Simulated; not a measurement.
# HfPd: energy from the work of forces and stress

```
CELL_PARAMETERS angstrom
1.64046 -5.14903 0.00000
1.64046 5.14903 0.00000
0.00000 0.00000 4.34850
ATOMIC_POSITIONS crystal
Hf 0.85749 0.14251 0.75000
Hf 0.14251 0.85749 0.25000
Pd 0.58915 0.41085 0.75000
Pd 0.41085 0.58915 0.25000
```

Level of theory: DFT PBE, scalar-relativistic, plane waves, PAW.

Cutoff 420 eV; k points 14×14×10 on the computed 4-atom cell (Γ-centred); Gaussian smearing, width 0.10 eV; no spin polarisation.

At the start the stress (GPa, compression positive, xx yy zz yz xz xy) is 4.34 3.47 4.46 0.00 0.00 0.00 and the forces (eV/Å) are Hf1 (0.00, 0.09, 0.00); Hf2 (0.00, -0.09, 0.00); Pd3 (0.00, 0.02, 0.00); Pd4 (0.00, -0.02, 0.00). Each variant moves atoms by u and then strains the cell by ε, so an atom ends at (r + u)(1 + ε); shears are tensor components, each standing twice in ε. The starting volume is 73.46 Å³.

Variant 1: strain (xx yy zz yz xz xy, %) -2.08 7.42 -1.08 0.00 0.00 0.00, moves (Å) Hf1 (0.000, -0.204, 0.000); Hf2 (0.000, 0.204, 0.000); Pd3 (0.000, -0.060, 0.000); Pd4 (0.000, 0.060, 0.000). There the stress is 8.78 -7.08 8.59 0.00 0.00 0.00 GPa and the forces (eV/Å) are Hf1 (0.00, 1.81, 0.00); Hf2 (0.00, -1.81, 0.00); Pd3 (0.00, 0.47, 0.00); Pd4 (0.00, -0.47, 0.00).

Variant 2: strain (xx yy zz yz xz xy, %) 3.26 1.65 3.04 0.00 0.00 0.00, moves (Å) Hf1 (0.000, 0.011, 0.000); Hf2 (0.000, -0.011, 0.000); Pd3 (0.000, 0.041, 0.000); Pd4 (0.000, -0.041, 0.000). There the stress is -6.56 -7.23 -7.29 0.00 0.00 0.00 GPa and the forces (eV/Å) are Hf1 (0.00, -0.10, 0.00); Hf2 (0.00, 0.10, 0.00); Pd3 (0.00, -0.26, 0.00); Pd4 (0.00, 0.26, 0.00).

Variant 3: strain (xx yy zz yz xz xy, %) 1.99 -8.14 -0.27 0.00 0.00 0.00, moves (Å) Hf1 (0.000, -0.175, 0.000); Hf2 (0.000, 0.175, 0.000); Pd3 (0.000, 0.120, 0.000); Pd4 (0.000, -0.120, 0.000). There the stress is 25.24 31.26 26.68 0.00 0.00 0.00 GPa and the forces (eV/Å) are Hf1 (0.00, 3.32, 0.00); Hf2 (0.00, -3.32, 0.00); Pd3 (0.00, -2.61, 0.00); Pd4 (0.00, 2.61, 0.00).

Variant 4: strain (xx yy zz yz xz xy, %) -2.92 6.17 6.00 -4.34 0.00 0.00, moves (Å) Hf1 (0.000, 0.007, -0.081); Hf2 (0.000, -0.007, 0.081); Pd3 (0.000, -0.008, -0.021); Pd4 (0.000, 0.008, 0.021). There the stress is -2.97 -11.79 -8.42 4.00 0.00 0.00 GPa and the forces (eV/Å) are Hf1 (0.00, 0.17, 0.44); Hf2 (0.00, -0.17, -0.44); Pd3 (0.00, 0.16, 0.27); Pd4 (0.00, -0.16, -0.27).

Task: Estimate each change of free energy from forces and stresses by the trapezoid rule along the path (r + tu)(1 + tε), t from 0 to 1, and compare with the computed change.

Result: The derivative of the energy along the path is −F·u(1 + tε) for the atoms and −V σ(1 + tε)⁻¹ : ε for the cell, with F, σ and V taken at t (σ positive in compression; 1 eV/Å³ = 160.2 GPa). Averaging t = 0 and t = 1 gives, in meV per atom:
```json
{"variant": "1", "work on atoms": "111.3", "work on cell": "39.0", "sum": "150.4", "computed": "158.9"}
{"variant": "2", "work on atoms": "2.5", "work on cell": "14.3", "sum": "16.8", "computed": "19.7"}
{"variant": "3", "work on atoms": "208.5", "work on cell": "137.8", "sum": "346.3", "computed": "311.2"}
{"variant": "4", "work on atoms": "10.7", "work on cell": "64.0", "sum": "74.7", "computed": "91.4"}
```

The rule is exact for a quadratic energy surface and overshoots a term ct³ by c/2, so the difference between the last two columns measures the net anharmonic part along the path (terms of opposite sign can cancel, and the finite basis adds a little): 5 to 18 % here. The largest difference belongs to a path far outside the harmonic range.

Spin–orbit coupling is left out, which can shift energies with elements as heavy as these.

Timing: 5 timed runs behind this (PBE single point; inputs of 4 atoms) took 29 to 55 s of wall time each (median 32 s), on one thread (processor not recorded). The program was a development build.
